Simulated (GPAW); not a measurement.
# ZrH (P4_2/mmc) in GPAW: reference runs

How does ZrH come out in PBE? The cell is run as given and disturbed.

All numbers are computed with GPAW 26.7.0; they aren't measurements. Logs are shortened: lines on timing, memory, paths and dates and some standing lists are left out, and cuts for length are marked. The log counts tension as positive stress, the text compression.

### Step 1. The crystal as given

Symmetry: P4_2/mmc, No. 131, tetragonal system. The conventional cell has a = 3.243 Å, b = 3.243 Å, c = 4.948 Å, α = 90.00°, β = 90.00°, γ = 90.00°. Zr (site symmetry mmm) is surrounded by 4 H at 2.04 Å. H (site symmetry -4m2) is surrounded by 4 Zr at 2.04 Å.

### Step 2. Single point, PBE

File run.py:

```python
from ase import Atoms
from ase.dft.bandgap import bandgap
from ase.io import write
from ase.units import Bohr, GPa
from gpaw import GPAW, PW
from gpaw.elf import elf_from_dft_calculation

atoms = Atoms(['Zr', 'Zr', 'H', 'H'],
              cell=[[3.2427916985, 0.0, 0.0],
                    [0.0, 3.2427916985, 0.0],
                    [0.0, 0.0, 4.948]],
              scaled_positions=[[0.5, 0.0, 0.5],
                                [0.0, 0.5, 0.0],
                                [0.0, 0.0, 0.25],
                                [0.0, 0.0, 0.75]],
              pbc=True)

calc = GPAW(mode=PW(600),
            xc='PBE',
            kpts={'size': (8, 8, 6), 'gamma': True},
            occupations={'name': 'fermi-dirac', 'width': 0.05},
            nbands=28,
            convergence={'density': 1e-05, 'energy': 1e-05},
            maxiter=150,
            txt='gpaw.txt')
atoms.calc = calc
energy = atoms.get_potential_energy()
forces = atoms.get_forces()
stress = atoms.get_stress()
calc.write('gs.gpw')
write('result.traj', atoms)
print(f'Energy: {energy:.6f} eV')
print('Forces (eV/A):')
print(forces.round(4))
print('Stress (GPa):', (stress / GPa).round(3))
print('Fermi level:', round(calc.get_fermi_level(), 4), 'eV')
print(f'Gap: {bandgap(calc)[0]:.4f} eV, direct: {bandgap(calc, direct=True)[0]:.4f} eV')

# fields on the real-space grid
write('density.cube', atoms, data=calc.get_pseudo_density() * Bohr**3)
write('potential.cube', atoms, data=calc.get_electrostatic_potential())
write('elf.cube', atoms, data=elf_from_dft_calculation(calc).data)
```

Potentials or basis: GPAW PAW data sets (gpaw-data 1.2.1), pw.

The run is started by

```console
OMP_NUM_THREADS=1 python run.py
```

gpaw.txt:

```text
__  _  _
 | _ |_)|_||  |
 |__||  | ||/\| - 26.7.0

Input parameters:
  mode=PW(ecut=600.0),
  convergence={'density': 1e-05, 'energy': 1e-05},
  kpts=MonkhorstPack(size=(8, 8, 6), gamma=True),
  maxiter=150,
  nbands=28,
  occupations=Occupations(name='fermi-dirac', width=0.05),
  xc=XC(name='PBE')

Diagonalizing LCAO Hamiltonian
Converting LCAO to pw mode
   .-------.
  /|       |
 * |       |
 | |       |
 H |       |
 | | Zr    |
 H .-------.
 |/r      /
 *-------*

Atoms  # Å, Bohr magnetons
|   | symbol |        x |        y |        z |    initial magnetic moments |
|---|--------|----------|----------|----------|-----------------------------|
| 0 |     Zr | 1.621396 | 0.000000 | 2.474000 | ( 0.0000,  0.0000,  0.0000) |
| 1 |     Zr | 0.000000 | 1.621396 | 0.000000 | ( 0.0000,  0.0000,  0.0000) |
| 2 |      H | 0.000000 | 0.000000 | 1.237000 | ( 0.0000,  0.0000,  0.0000) |
| 3 |      H | 0.000000 | 0.000000 | 3.711000 | ( 0.0000,  0.0000,  0.0000) |

Unit cell  # Å
| periodic |        x |        y |        z |  lengths |    angles |
|----------|----------|----------|----------|----------|-----------|
|      yes | 3.242792 | 0.000000 | 0.000000 | 3.242792 | 90.000000 |
|      yes | 0.000000 | 3.242792 | 0.000000 | 3.242792 | 90.000000 |
|      yes | 0.000000 | 0.000000 | 4.948000 | 4.948000 | 90.000000 |

Number of symmetries: 8
Symmetry operations  # r_c * U_cc + t_c -> r_c
|   | kind |            matrix            |
|---|------|------------------------------|
| 0 |  E   |  1, 0, 0,  0, 1, 0,  0, 0, 1 |
| 1 |  σ   |  1, 0, 0,  0, 1, 0,  0, 0,-1 |
| 2 |  σ   |  1, 0, 0,  0,-1, 0,  0, 0, 1 |
| 3 |  C2  |  1, 0, 0,  0,-1, 0,  0, 0,-1 |
| 4 |  σ   | -1, 0, 0,  0, 1, 0,  0, 0, 1 |
| 5 |  C2  | -1, 0, 0,  0, 1, 0,  0, 0,-1 |
| 6 |  C2  | -1, 0, 0,  0,-1, 0,  0, 0, 1 |
| 7 |  i   | -1, 0, 0,  0,-1, 0,  0, 0,-1 |

BZ-sampling:
  Number of BZ points: 384
  Number of IBZ points: 100

  Monkhorst-Pack size: [8, 8, 6]
  Monkhorst-Pack shift: [0.0625, 0.0625, 0.08333333333333333]

K-points  # in reciprocal-cell coordinates
|     |                                coordinates |     weight |
|-----|--------------------------------------------|------------|
|   0 | (  0.00000000,   0.00000000,   0.00000000) | 0.00260417 |
|   1 | (  0.00000000,   0.00000000,   0.16666667) | 0.00520833 |
|   2 | (  0.00000000,   0.00000000,   0.33333333) | 0.00520833 |
|   3 | (  0.00000000,   0.00000000,   0.50000000) | 0.00260417 |
|   4 | (  0.00000000,   0.12500000,   0.00000000) | 0.00520833 |
|   5 | (  0.00000000,   0.12500000,   0.16666667) | 0.01041667 |
|   6 | (  0.00000000,   0.12500000,   0.33333333) | 0.01041667 |
|   7 | (  0.00000000,   0.12500000,   0.50000000) | 0.00520833 |
|   8 | (  0.00000000,   0.25000000,   0.00000000) | 0.00520833 |
|   9 | (  0.00000000,   0.25000000,   0.16666667) | 0.01041667 |
| ... |                                            |            |
|  99 | (  0.50000000,   0.50000000,   0.50000000) | 0.00260417 |

Plane wave coefficients: 1771
Cutoff: 600.0 eV

Spin-components: 1 (collinear spins)
Bands:           28
Projectors:      18
Spin-degeneracy: 2
Datatype:        complex128

Density:
  Valence electrons: 26.0
  Components: 1
  Grid points: [20 20 28]
  Charge: 0.0  # |e|

Potential:
  Grid points: [20 20 28]

species:
  Zr:
    name:    Zirconium
    Z:       40.0
    valence: 12
    core:    28
    charge:  0.0  # [|e|]
    compensation charges:
      type: gauss
      rc: 0.40  # [Å]
      lmax: 2
    cutoffs:
      filter: 2.39  # [Å]
      core: 1.59  # [Å]
    projectors
    | kind |    occ | energy [eV] | rcut [Å] |
    |------|--------|-------------|----------|
    |   4s |  2.000 |     -54.478 |    1.323 |
    |   5s |  2.000 |      -4.438 |    1.323 |
    |   4p |  6.000 |     -32.467 |    1.334 |
    |   5p |  0.000 |      -1.470 |    1.334 |
    |   4d |  2.000 |      -3.600 |    1.244 |
    |    d |        |      23.611 |    1.244 |

    Using partial waves for Zr as LCAO basis

  H:
    name:    Hydrogen
    Z:       1.0
    valence: 1
    core:    0
    charge:  0.0  # [|e|]
    compensation charges:
      type: gauss
      rc: 0.15  # [Å]
      lmax: 2
    cutoffs:
      filter: 0.85  # [Å]
      core: 0.53  # [Å]
    projectors
    | kind |    occ | energy [eV] | rcut [Å] |
    |------|--------|-------------|----------|
    |   1s |  1.000 |      -6.494 |    0.476 |
    |    s |        |      20.717 |    0.476 |
    |    p |        |       0.000 |    0.476 |

    Using partial waves for H as LCAO basis

Reference energy: -195812.122795  # eV

eigensolver:
  PPCG
  Converge bands: occupied
  niter=2

density mixing:
  MSR1-Mixer
  Pratt-step length: 0.05
  Maximum mixing coefficient: 0.75
  Old densities: 10
  SVD Regularization: 0.005
  Good broyden scale: 1.0
  Trust region scale: 1.0
  Backstep threshold: 4.0
  History deletion threshold: 6.0
  Fourier metric: weight=20.0, sigma=0.015

occupation numbers:
  Fermi-Dirac:
    width: 0.0500  # eV

poisson solver:
  ecut: 4800.0  # eV

xc functional:
  name: PBE with 2 nearest neighbor stencil

convergence criteria:
- Maximum integral of absolute [dens]ity change: 1e-05 electrons / valence electron
- Maximum [total energy] change in last 3 cyles: 1e-05 eV / valence electron
- Maximum integral of absolute [eigenst]ate change: 4e-08 eV^2 / valence electron
maximum number of iterations: 150

SCF iterations
|iter     | |      energy | eigst |  dens |
|---------|-|-------------|-------|-------|
|iter:   1| |  -24.387969 | +0.15 |       |
|iter:   2| |  -24.214374 | -1.62 | -1.14 |
|iter:   3| |  -23.341375 | -1.21 | -1.17 |
|iter:   4| |  -23.340523 | -2.80 | -1.83 |
|iter:   5| |  -23.341889 | -4.05 | -2.24 |
|iter:   6| |  -23.341937 | -5.41 | -3.08 |
|iter:   7| |  -23.341938c| -6.46 | -3.75 |
|iter:   8| |  -23.341938c| -7.56c| -4.67 |
|iter:   9| |  -23.341938c| -8.04c| -5.58c|

Converged in 9 steps
Energy contributions relative to reference atoms: (reference = -195812.122795)

Energy contributions:
  Kinetic:          14.371803
  Coulomb:         -17.237671
  Zero:              0.677677
  External:          0.000000
  Xc:              -21.145107
  Entropy:          -0.017280
  Spinorbit:         0.000000
  ----------------------------
  Free energy:     -23.350578
  Extrapolated:    -23.341938

dipole moment: (-15.004012, -15.004013, -18.039332)  # |e|*Ang

Fermi level: 8.636
Eigenvalues  # (at kpt = [0.000, 0.000, 0.000])
| band index |      eig [eV] | occ [0-2] |
|------------|---------------|-----------|
|          0 |       -40.292 |     2.000 |
|        ... |               |           |
|          4 |       -18.180 |     2.000 |
|          5 |       -17.972 |     2.000 |
|          6 |       -17.952 |     2.000 |
|          7 |       -17.952 |     2.000 |
|          8 |         0.116 |     2.000 |
|          9 |         5.070 |     2.000 |
[... 8 lines left out ...]
|         18 |        13.354 |     0.000 |
|         19 |        13.354 |     0.000 |
|        ... |               |           |
|         27 |        22.860 |     0.000 |

No gap
No difference between direct/indirect transitions

Forces  # eV/Ang
|        x |       y |        z |
|----------|---------|----------|
|  0.00000 | 0.00000 |  0.00000 |  # Zr   0
| -0.00000 | 0.00000 |  0.00000 |  # Zr   1
|  0.00000 | 0.00000 | -0.00000 |  # H    2
|  0.00000 | 0.00000 |  0.00000 |  # H    3

Stress tensor  # eV/Ang^3
|        x |        y |         z |
|----------|----------|-----------|
| 0.000621 | 0.000000 |  0.000000 |
| 0.000000 | 0.000621 |  0.000000 |
| 0.000000 | 0.000000 | -0.008369 |

# Writing to gs.gpw (mode='')
```

Wall time 64 s (1 thread of Arm Neoverse V1, shared host); peak memory 0.25 GiB.

What came out:

```yaml
Free_energy: -23.3506 eV
Pressure: 0.4 GPa
Band_gap_on_the_k_mesh: none (metal or under the smearing width)
```

### Step 3. Single point, PBE (atoms moved at random, drawn with an rms of 0.05 Å)

File run.py:

```python
from ase.dft.bandgap import bandgap
from ase.io import read, write
from ase.units import GPa
from gpaw import GPAW, PW

atoms = read('POSCAR')

calc = GPAW(mode=PW(600),
            xc='PBE',
            kpts={'size': (8, 8, 6), 'gamma': True},
            occupations={'name': 'fermi-dirac', 'width': 0.05},
            nbands=28,
            convergence={'density': 1e-05, 'energy': 1e-05},
            maxiter=150,
            txt='gpaw.txt')
atoms.calc = calc
energy = atoms.get_potential_energy()
forces = atoms.get_forces()
stress = atoms.get_stress()
calc.write('gs.gpw')
write('result.traj', atoms)
print(f'Energy: {energy:.6f} eV')
print('Forces (eV/A):')
print(forces.round(4))
print('Stress (GPa):', (stress / GPa).round(3))
print('Fermi level:', round(calc.get_fermi_level(), 4), 'eV')
print(f'Gap: {bandgap(calc)[0]:.4f} eV, direct: {bandgap(calc, direct=True)[0]:.4f} eV')
```

File POSCAR:

```
ZrH
1.0
    3.2427916985      0.0000000000      0.0000000000
    0.0000000000      3.2427916985      0.0000000000
    0.0000000000      0.0000000000      4.9480000000
Zr H
2 2
Direct
    0.5070100000      0.0080040000      0.4913320000
   -0.0062170000      0.4801790000     -0.0028510000
   -0.0043630000     -0.0011720000      0.2602110000
   -0.0140320000     -0.0054580000      0.7537820000
```

Potentials or basis: GPAW PAW data sets (gpaw-data 1.2.1), pw.

The run is started by

```console
OMP_NUM_THREADS=1 python run.py
```

gpaw.txt:

```text
__  _  _
 | _ |_)|_||  |
 |__||  | ||/\| - 26.7.0

Input parameters:
  mode=PW(ecut=600.0),
  convergence={'density': 1e-05, 'energy': 1e-05},
  kpts=MonkhorstPack(size=(8, 8, 6), gamma=True),
  maxiter=150,
  nbands=28,
  occupations=Occupations(name='fermi-dirac', width=0.05),
  xc=XC(name='PBE')

Diagonalizing LCAO Hamiltonian
Converting LCAO to pw mode
   .-------.
  /|      Zr
 * |       |
 | |       |
 | |       H
 | | Zr    |
 | .-------.
 |/       /
 *-------*

Atoms  # Å, Bohr magnetons
|   | symbol |         x |         y |         z |    initial magnetic moments |
|---|--------|-----------|-----------|-----------|-----------------------------|
| 0 |     Zr |  1.644128 |  0.025955 |  2.431111 | ( 0.0000,  0.0000,  0.0000) |
| 1 |     Zr | -0.020160 |  1.557120 | -0.014107 | ( 0.0000,  0.0000,  0.0000) |
| 2 |      H | -0.014148 | -0.003801 |  1.287524 | ( 0.0000,  0.0000,  0.0000) |
| 3 |      H | -0.045503 | -0.017699 |  3.729713 | ( 0.0000,  0.0000,  0.0000) |

Unit cell  # Å
| periodic |        x |        y |        z |  lengths |    angles |
|----------|----------|----------|----------|----------|-----------|
|      yes | 3.242792 | 0.000000 | 0.000000 | 3.242792 | 90.000000 |
|      yes | 0.000000 | 3.242792 | 0.000000 | 3.242792 | 90.000000 |
|      yes | 0.000000 | 0.000000 | 4.948000 | 4.948000 | 90.000000 |

Number of symmetries: 1
Symmetry operations  # r_c * U_cc + t_c -> r_c
|   | kind |            matrix            |
|---|------|------------------------------|
| 0 |  E   |  1, 0, 0,  0, 1, 0,  0, 0, 1 |

BZ-sampling:
  Number of BZ points: 384
  Number of IBZ points: 196

  Monkhorst-Pack size: [8, 8, 6]
  Monkhorst-Pack shift: [0.0625, 0.0625, 0.08333333333333333]

K-points  # in reciprocal-cell coordinates
|     |                                coordinates |     weight |
|-----|--------------------------------------------|------------|
|   0 | (  0.00000000,   0.00000000,   0.00000000) | 0.00260417 |
|   1 | (  0.00000000,   0.00000000,   0.16666667) | 0.00520833 |
|   2 | (  0.00000000,   0.00000000,   0.33333333) | 0.00520833 |
|   3 | (  0.00000000,   0.00000000,   0.50000000) | 0.00260417 |
|   4 | (  0.00000000,   0.12500000,  -0.33333333) | 0.00520833 |
|   5 | (  0.00000000,   0.12500000,  -0.16666667) | 0.00520833 |
|   6 | (  0.00000000,   0.12500000,   0.00000000) | 0.00520833 |
|   7 | (  0.00000000,   0.12500000,   0.16666667) | 0.00520833 |
|   8 | (  0.00000000,   0.12500000,   0.33333333) | 0.00520833 |
|   9 | (  0.00000000,   0.12500000,   0.50000000) | 0.00520833 |
| ... |                                            |            |
| 195 | (  0.50000000,   0.50000000,   0.50000000) | 0.00260417 |

Plane wave coefficients: 1771
Cutoff: 600.0 eV

Spin-components: 1 (collinear spins)
Bands:           28
Projectors:      18
Spin-degeneracy: 2
Datatype:        complex128

Density:
  Valence electrons: 26.0
  Components: 1
  Grid points: [20 20 28]
  Charge: 0.0  # |e|

Potential:
  Grid points: [20 20 28]

species:
  Zr:
    name:    Zirconium
    Z:       40.0
    valence: 12
    core:    28
    charge:  0.0  # [|e|]
    compensation charges:
      type: gauss
      rc: 0.40  # [Å]
      lmax: 2
    cutoffs:
      filter: 2.39  # [Å]
      core: 1.59  # [Å]
    projectors
    | kind |    occ | energy [eV] | rcut [Å] |
    |------|--------|-------------|----------|
    |   4s |  2.000 |     -54.478 |    1.323 |
    |   5s |  2.000 |      -4.438 |    1.323 |
    |   4p |  6.000 |     -32.467 |    1.334 |
    |   5p |  0.000 |      -1.470 |    1.334 |
    |   4d |  2.000 |      -3.600 |    1.244 |
    |    d |        |      23.611 |    1.244 |

    Using partial waves for Zr as LCAO basis

  H:
    name:    Hydrogen
    Z:       1.0
    valence: 1
    core:    0
    charge:  0.0  # [|e|]
    compensation charges:
      type: gauss
      rc: 0.15  # [Å]
      lmax: 2
    cutoffs:
      filter: 0.85  # [Å]
      core: 0.53  # [Å]
    projectors
    | kind |    occ | energy [eV] | rcut [Å] |
    |------|--------|-------------|----------|
    |   1s |  1.000 |      -6.494 |    0.476 |
    |    s |        |      20.717 |    0.476 |
    |    p |        |       0.000 |    0.476 |

    Using partial waves for H as LCAO basis

Reference energy: -195812.122795  # eV

eigensolver:
  PPCG
  Converge bands: occupied
  niter=2

density mixing:
  MSR1-Mixer
  Pratt-step length: 0.05
  Maximum mixing coefficient: 0.75
  Old densities: 10
  SVD Regularization: 0.005
  Good broyden scale: 1.0
  Trust region scale: 1.0
  Backstep threshold: 4.0
  History deletion threshold: 6.0
  Fourier metric: weight=20.0, sigma=0.015

occupation numbers:
  Fermi-Dirac:
    width: 0.0500  # eV

poisson solver:
  ecut: 4800.0  # eV

xc functional:
  name: PBE with 2 nearest neighbor stencil

convergence criteria:
- Maximum integral of absolute [dens]ity change: 1e-05 electrons / valence electron
- Maximum [total energy] change in last 3 cyles: 1e-05 eV / valence electron
- Maximum integral of absolute [eigenst]ate change: 4e-08 eV^2 / valence electron
maximum number of iterations: 150

SCF iterations
|iter     | |      energy | eigst |  dens |
|---------|-|-------------|-------|-------|
|iter:   1| |  -24.339840 | +0.16 |       |
|iter:   2| |  -24.162510 | -1.78 | -1.13 |
|iter:   3| |  -23.286769 | -1.22 | -1.17 |
|iter:   4| |  -23.301508 | -2.72 | -1.82 |
|iter:   5| |  -23.286913 | -3.13 | -1.90 |
|iter:   6| |  -23.284460 | -3.92 | -2.18 |
|iter:   7| |  -23.284483 | -5.32 | -3.12 |
|iter:   8| |  -23.284486c| -6.24 | -3.60 |
|iter:   9| |  -23.284485c| -7.38 | -4.10 |
|iter:  10| |  -23.284485c| -7.70c| -4.71 |
|iter:  11| |  -23.284485c| -8.29c| -5.42c|

Converged in 11 steps
Energy contributions relative to reference atoms: (reference = -195812.122795)

Energy contributions:
  Kinetic:          14.821418
  Coulomb:         -17.555038
  Zero:              0.678332
  External:          0.000000
  Xc:              -21.220656
  Entropy:          -0.017080
  Spinorbit:         0.000000
  ----------------------------
  Free energy:     -23.293025
  Extrapolated:    -23.284485

dipole moment: (14.580464, -8.509393, 17.757906)  # |e|*Ang

Fermi level: 8.637
Eigenvalues  # (at kpt = [0.000, 0.000, 0.000])
| band index |      eig [eV] | occ [0-2] |
|------------|---------------|-----------|
|          0 |       -40.289 |     2.000 |
|        ... |               |           |
|          4 |       -18.177 |     2.000 |
|          5 |       -17.967 |     2.000 |
|          6 |       -17.954 |     2.000 |
|          7 |       -17.943 |     2.000 |
|          8 |         0.121 |     2.000 |
|          9 |         4.953 |     2.000 |
[... 8 lines left out ...]
|         18 |        13.229 |     0.000 |
|         19 |        13.353 |     0.000 |
|        ... |               |           |
|         27 |        22.903 |     0.000 |

No gap
No difference between direct/indirect transitions

Forces  # eV/Ang
|        x |        y |        z |
|----------|----------|----------|
| -0.49976 | -0.23769 |  0.46614 |  # Zr   0
|  0.06127 |  0.55953 |  0.18232 |  # Zr   1
|  0.19590 | -0.16028 | -0.43021 |  # H    2
|  0.24258 | -0.16157 | -0.21817 |  # H    3

Stress tensor  # eV/Ang^3
|         x |         y |         z |
|-----------|-----------|-----------|
| -0.006282 | -0.000034 | -0.000612 |
| -0.000034 |  0.001951 | -0.000836 |
| -0.000612 | -0.000836 | -0.011139 |

# Writing to gs.gpw (mode='')
```

Wall time 2.5 min (1 thread of Arm Neoverse V1, shared host); peak memory 0.37 GiB.

What came out:

- Free energy: -23.2930 eV
- Pressure: 0.8 GPa
- Largest force: 0.724 eV/Å
- Band gap on the k mesh: none (metal or under the smearing width)

Forces on the atoms (eV/Å):
```
Zr  -0.500 -0.238  0.466
Zr   0.061  0.560  0.182
H    0.196 -0.160 -0.430
H    0.243 -0.162 -0.218
```
